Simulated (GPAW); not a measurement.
# SnS2 (Berndtite-2T) (P-3m1) in GPAW: reference runs

How does SnS2 (Berndtite-2T) come out in PBEsol? The cell is run as given.

All numbers are computed with GPAW 26.7.0; they aren't measurements. Logs are shortened: lines on timing, memory, paths and dates and some standing lists are left out, and cuts for length are marked. The log counts tension as positive stress, the text compression.

## (1) Starting point

Symmetry: P-3m1, No. 164, trigonal system. Conventional cell: a = 3.639 Å, b = 3.639 Å, c = 5.868 Å, α = 90.00°, β = 90.00°, γ = 120.00°. Around Sn (site symmetry -3m) lie 6 S at 2.56 Å. Around S (site symmetry 3m) lie 3 Sn at 2.56 Å.

## (2) Single point, PBEsol

Contents of run.py:

```python
from ase import Atoms
from ase.dft.bandgap import bandgap
from ase.io import write
from ase.units import Bohr, GPa
from gpaw import GPAW, PW, setup_paths
from gpaw.elf import elf_from_dft_calculation

setup_paths.insert(0, '.')

atoms = Atoms(['Sn', 'S', 'S'],
              cell=[[3.639, 0.0, 0.0],
                    [-1.8195, 3.1514664444, 0.0],
                    [0.0, 0.0, 5.868]],
              scaled_positions=[[0.0, 0.0, 0.0],
                                [0.6666666667, 0.3333333333, 0.75],
                                [0.3333333333, 0.6666666667, 0.25]],
              pbc=True)

calc = GPAW(mode=PW(600),
            xc='PBEsol',
            kpts={'size': (8, 8, 5), 'gamma': True},
            occupations={'name': 'fermi-dirac', 'width': 0.05},
            nbands=24,
            convergence={'density': 1e-05, 'energy': 1e-05},
            maxiter=150,
            txt='gpaw.txt')
atoms.calc = calc
energy = atoms.get_potential_energy()
forces = atoms.get_forces()
stress = atoms.get_stress()
calc.write('gs.gpw')
write('result.traj', atoms)
print(f'Energy: {energy:.6f} eV')
print('Forces (eV/A):')
print(forces.round(4))
print('Stress (GPa):', (stress / GPa).round(3))
print('Fermi level:', round(calc.get_fermi_level(), 4), 'eV')
print(f'Gap: {bandgap(calc)[0]:.4f} eV, direct: {bandgap(calc, direct=True)[0]:.4f} eV')

# fields on the real-space grid
write('density.cube', atoms, data=calc.get_pseudo_density() * Bohr**3)
write('potential.cube', atoms, data=calc.get_electrostatic_potential())
write('elf.cube', atoms, data=elf_from_dft_calculation(calc).data)
```

Potentials or basis: PAW data sets generated in the run's folder for this functional, pw.

Run with:

```bash
gpaw-setup -f PBEsol S Sn
OMP_NUM_THREADS=1 python run.py
```

gpaw.txt:

```text
__  _  _
 | _ |_)|_||  |
 |__||  | ||/\| - 26.7.0

Input parameters:
  mode=PW(ecut=600.0),
  convergence={'density': 1e-05, 'energy': 1e-05},
  kpts=MonkhorstPack(size=(8, 8, 5), gamma=True),
  maxiter=150,
  nbands=24,
  occupations=Occupations(name='fermi-dirac', width=0.05),
  xc=XC(name='PBEsol')

Diagonalizing LCAO Hamiltonian
Converting LCAO to pw mode

            S

         S

       Sn

Atoms  # Å, Bohr magnetons
|   | symbol |         x |        y |        z |    initial magnetic moments |
|---|--------|-----------|----------|----------|-----------------------------|
| 0 |     Sn |  0.000000 | 0.000000 | 0.000000 | ( 0.0000,  0.0000,  0.0000) |
| 1 |      S |  1.819500 | 1.050489 | 4.401000 | ( 0.0000,  0.0000,  0.0000) |
| 2 |      S | -0.000000 | 2.100978 | 1.467000 | ( 0.0000,  0.0000,  0.0000) |

Unit cell  # Å
| periodic |         x |        y |        z |  lengths |     angles |
|----------|-----------|----------|----------|----------|------------|
|      yes |  3.639000 | 0.000000 | 0.000000 | 3.639000 |  90.000000 |
|      yes | -1.819500 | 3.151466 | 0.000000 | 3.639000 |  90.000000 |
|      yes |  0.000000 | 0.000000 | 5.868000 | 5.868000 | 120.000000 |

Number of symmetries: 12
Symmetry operations  # r_c * U_cc + t_c -> r_c
|    | kind |            matrix            |
|----|------|------------------------------|
|  0 |  σ   |  1, 1, 0,  0,-1, 0,  0, 0, 1 |
|  1 |  S6  |  1, 1, 0, -1, 0, 0,  0, 0,-1 |
|  2 |  E   |  1, 0, 0,  0, 1, 0,  0, 0, 1 |
|  3 |  C2  |  1, 0, 0, -1,-1, 0,  0, 0,-1 |
|  4 |  C2  |  0, 1, 0,  1, 0, 0,  0, 0,-1 |
|  5 |  C3  |  0, 1, 0, -1,-1, 0,  0, 0, 1 |
|  6 |  S6  |  0,-1, 0,  1, 1, 0,  0, 0,-1 |
|  7 |  σ   |  0,-1, 0, -1, 0, 0,  0, 0, 1 |
|  8 |  σ   | -1, 0, 0,  1, 1, 0,  0, 0, 1 |
|  9 |  i   | -1, 0, 0,  0,-1, 0,  0, 0,-1 |
| 10 |  C3  | -1,-1, 0,  1, 0, 0,  0, 0, 1 |
| 11 |  C2  | -1,-1, 0,  0, 1, 0,  0, 0,-1 |

BZ-sampling:
  Number of BZ points: 320
  Number of IBZ points: 40

  Monkhorst-Pack size: [8, 8, 5]
  Monkhorst-Pack shift: [0.0625, 0.0625, 0.0]

K-points  # in reciprocal-cell coordinates
|     |                                coordinates |     weight |
|-----|--------------------------------------------|------------|
|   0 | (  0.00000000,   0.00000000,   0.00000000) | 0.00312500 |
|   1 | (  0.00000000,   0.00000000,   0.20000000) | 0.00625000 |
|   2 | (  0.00000000,   0.00000000,   0.40000000) | 0.00625000 |
|   3 | (  0.12500000,   0.00000000,  -0.40000000) | 0.01875000 |
|   4 | (  0.12500000,   0.00000000,  -0.20000000) | 0.01875000 |
|   5 | (  0.12500000,   0.00000000,   0.00000000) | 0.01875000 |
|   6 | (  0.12500000,   0.00000000,   0.20000000) | 0.01875000 |
|   7 | (  0.12500000,   0.00000000,   0.40000000) | 0.01875000 |
|   8 | (  0.25000000,  -0.12500000,   0.00000000) | 0.01875000 |
|   9 | (  0.25000000,  -0.12500000,   0.20000000) | 0.03750000 |
| ... |                                            |            |
|  39 | (  0.50000000,   0.50000000,   0.40000000) | 0.01875000 |

Plane wave coefficients: 2297
Cutoff: 600.0 eV

Spin-components: 1 (collinear spins)
Bands:           24
Projectors:      16
Spin-degeneracy: 2
Datatype:        complex128

Parallelization:
  kpt:    1
  domain: 1
  band:   1

Density:
  Valence electrons: 26.0
  Components: 1
  Grid points: [21 21 35]
  Charge: 0.0  # |e|

Potential:
  Grid points: [21 21 35]

species:
  Sn:
    name:    Tin
    Z:       50.0
    valence: 14
    core:    36
    charge:  0.0  # [|e|]
    compensation charges:
      type: gauss
      rc: 0.38  # [Å]
      lmax: 2
    cutoffs:
      filter: 2.23  # [Å]
      core: 2.35  # [Å]
    projectors
    | kind |    occ | energy [eV] | rcut [Å] |
    |------|--------|-------------|----------|
    |   5s |  2.000 |     -10.584 |    1.201 |
    |   5p |  2.000 |      -3.711 |    1.270 |
    |   4d | 10.000 |     -25.798 |    1.185 |
    |    s |        |      16.628 |    1.201 |
    |    p |        |      23.501 |    1.270 |
    |    d |        |       1.413 |    1.185 |

    Using partial waves for Sn as LCAO basis

  S:
    name:    Sulfur
    Z:       16.0
    valence: 6
    core:    10
    charge:  0.0  # [|e|]
    compensation charges:
      type: gauss
      rc: 0.24  # [Å]
      lmax: 2
    cutoffs:
      filter: 1.77  # [Å]
      core: 1.66  # [Å]
    projectors
    | kind |    occ | energy [eV] | rcut [Å] |
    |------|--------|-------------|----------|
    |   3s |  2.000 |     -17.192 |    0.974 |
    |   3p |  4.000 |      -6.978 |    0.979 |
    |    s |        |      10.020 |    0.974 |
    |    p |        |      20.234 |    0.979 |
    |    d |        |       0.000 |    0.900 |

    Using partial waves for S as LCAO basis

Reference energy: -189616.302005  # eV

eigensolver:
  PPCG
  Converge bands: occupied
  niter=2

density mixing:
  MSR1-Mixer
  Pratt-step length: 0.05
  Maximum mixing coefficient: 0.75
  Old densities: 10
  SVD Regularization: 0.005
  Good broyden scale: 1.0
  Trust region scale: 1.0
  Backstep threshold: 4.0
  History deletion threshold: 6.0
  Fourier metric: weight=20.0, sigma=0.015

occupation numbers:
  Fermi-Dirac:
    width: 0.0500  # eV

poisson solver:
  ecut: 4800.0  # eV

xc functional:
  name: PBEsol with 2 nearest neighbor stencil

convergence criteria:
[... 6 lines left out ...]
|iter     | |      energy | eigst |  dens |
|---------|-|-------------|-------|-------|
|iter:   1| |  -14.894661 | +0.14 |       |
|iter:   2| |  -14.812897 | -1.78 | -1.17 |
|iter:   3| |  -14.505412 | -1.68 | -1.21 |
|iter:   4| |  -14.470302 | -2.50 | -1.65 |
|iter:   5| |  -14.469013 | -4.03 | -2.05 |
|iter:   6| |  -14.468549 | -4.10 | -2.37 |
|iter:   7| |  -14.468552 | -5.78 | -3.39 |
|iter:   8| |  -14.468553c| -6.91 | -3.95 |
|iter:   9| |  -14.468553c| -8.01c| -4.56 |
|iter:  10| |  -14.468553c| -8.57c| -5.39c|

Converged in 10 steps
Energy contributions relative to reference atoms: (reference = -189616.302005)

Energy contributions:
  Kinetic:          20.425992
  Coulomb:         -18.697953
  Zero:              0.095528
  External:          0.000000
  Xc:              -16.292120
  Entropy:          -0.000000
  Spinorbit:         0.000000
  ----------------------------
  Free energy:     -14.468553
  Extrapolated:    -14.468553

dipole moment: (-6.061485, -10.498800, -19.548663)  # |e|*Ang

Fermi level: 5.409
Eigenvalues  # (at kpt = [0.000, 0.000, 0.000])
| band index |      eig [eV] | occ [0-2] |
|------------|---------------|-----------|
|          0 |       -16.182 |     2.000 |
|        ... |               |           |
|          5 |        -9.199 |     2.000 |
|          6 |        -7.080 |     2.000 |
|          7 |        -1.010 |     2.000 |
|          8 |         4.041 |     2.000 |
|          9 |         4.041 |     2.000 |
|         10 |         4.332 |     2.000 |
[... 8 lines left out ...]
|         19 |        14.097 |     0.000 |
|         20 |        15.188 |     0.000 |
|        ... |               |           |
|         23 |        16.161 |     0.000 |

Gap: 1.381 eV
Transition (v -> c):
  (s=0, k=0, n=12, [0.00, 0.00, 0.00]) -> (s=0, k=39, n=13, [0.50, 0.50, 0.40])
Direct/indirect transitions are different
Direct gap: 1.870 eV
Transition at: (s=0, k=0, n=12, [0.00, 0.00, 0.00])

Forces  # eV/Ang
|        x |        y |        z |
|----------|----------|----------|
|  0.00000 |  0.00000 |  0.00000 |  # Sn   0
| -0.00000 |  0.00000 | -0.07004 |  # S    1
|  0.00000 | -0.00000 |  0.07004 |  # S    2

Stress tensor  # eV/Ang^3
|         x |         y |         z |
|-----------|-----------|-----------|
| -0.005088 |  0.000000 |  0.000000 |
| -0.000000 | -0.005088 | -0.000000 |
|  0.000000 | -0.000000 | -0.006246 |

# Writing to gs.gpw (mode='')
```

Wall time 27 s (1 thread of Intel Xeon 6975P-C (Granite Rapids), shared host); peak memory 0.2 GiB.

What came out:

- Free energy: -14.4686 eV
- Pressure: 0.9 GPa
- Largest force: 0.070 eV/Å
- Band gap on the k mesh: 1.38 eV, indirect (least direct gap 1.87 eV)

Forces on the atoms (eV/Å):
```
Sn   0.000  0.000  0.000
S    0.000  0.000 -0.070
S    0.000  0.000  0.070
```

Stress tensor (GPa, compression positive):
```
0.82 0.00 0.00
0.00 0.82 0.00
0.00 0.00 1.00
```

Levels at points of the mesh, in eV from the valence-band top:
```tsv
k point	band 11	band 12	band 13	band 14	band 15	band 16
(0.00, 0.00, 0.00)	-0.38	-0.38	0.00	1.87	3.49	5.34
(0.50, 0.50, 0.00)	-2.62	-1.09	-0.31	1.65	4.33	5.77
```

Caveat: spin-orbit coupling is left out, which moves the levels of the heavy elements; an odd mesh through Γ misses points on the zone boundary, where band edges often lie; this functional lacks dispersion, which binds the layers, so the pressure and a relaxed spacing across them are unreliable.
